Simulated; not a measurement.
## Mg₃Pd₅: field gradients at two levels of theory

Cell: a computed structure from the Materials Project (it need not be an observed phase), atoms as given.

Space group Pbam (No. 55); a = 5.4689, b = 10.6649, c = 4.2136 Å.

```
site  Wyckoff  site symmetry       x       y       z
 Mg1       2c          ..2/m  0.5000  0.0000  0.0000
 Mg3       4h            ..m  0.6671  0.6367  0.5000
 Pd7       4h            ..m  0.6799  0.8877  0.5000
Pd11       4g            ..m  0.9002  0.7440  0.0000
Pd15       2a          ..2/m  0.5000  0.5000  0.0000
```

One atom of each set is listed.

First run. Level of theory: DFT, PBE, plane waves and PAW, scalar-relativistic, 420 eV cutoff, Γ-centred 6×3×7 k-points, Fermi–Dirac smearing 0.05 eV.

| site | V_zz (10²¹ V/m²) | η |
| --- | --- | --- |
| Mg1 | 0.59 | 0.57 |
| Mg3 | 0.18 | 0.92 |
| Pd7 | -3.59 | 0.14 |
| Pd11 | -4.69 | 0.20 |
| Pd15 | -5.74 | 0.60 |

Second run. The same atoms and settings, except that the functional is r2SCAN, the cutoff is 500 eV and the mesh is 6×3×8.

(1) Given the first result, estimate the second.

## Answers

(1) 

```tsv
site	V_zz	η	change of V_zz
Mg1	0.58	0.86	-0.01
Mg3	-0.17	0.92	–
Pd7	-3.77	0.17	-0.18
Pd11	-4.72	0.30	-0.03
Pd15	-5.95	0.71	-0.21
```

The largest change of V_zz along a kept axis is on Pd15, from -5.74 to -5.95. In per cent, |V_zz| changes by +1 to +5 on Pd (all sites that start above 2). Where |V_zz| stays above 0.1 and the axes keep their order, η moves most on Mg1, from 0.57 to 0.86. On Mg3 the largest principal value lies along another axis in the second run, so the two V_zz can't be compared directly.

Without spin–orbit coupling (the program notes it for Pd) the gradients can shift by some per cent, and by up to a factor of two, as the program warns. With these PAW files V_zz is typically within 2 to 3 % of all-electron values, but misses above 10 % occur on Pd.

Time and hardware: of two timed runs behind this (inputs of 16 atoms), the shorter took 2.9 min of wall time and the longer 7.9 min, on one thread of Arm Neoverse N1. Launch command: `dft run input.yaml --threads 1 --pin off --max-ram 3072MiB --backend cpu --events-out ev --progress --plain --runs-dir out`. The hosts were shared, so the times are rough. The program was a development build.
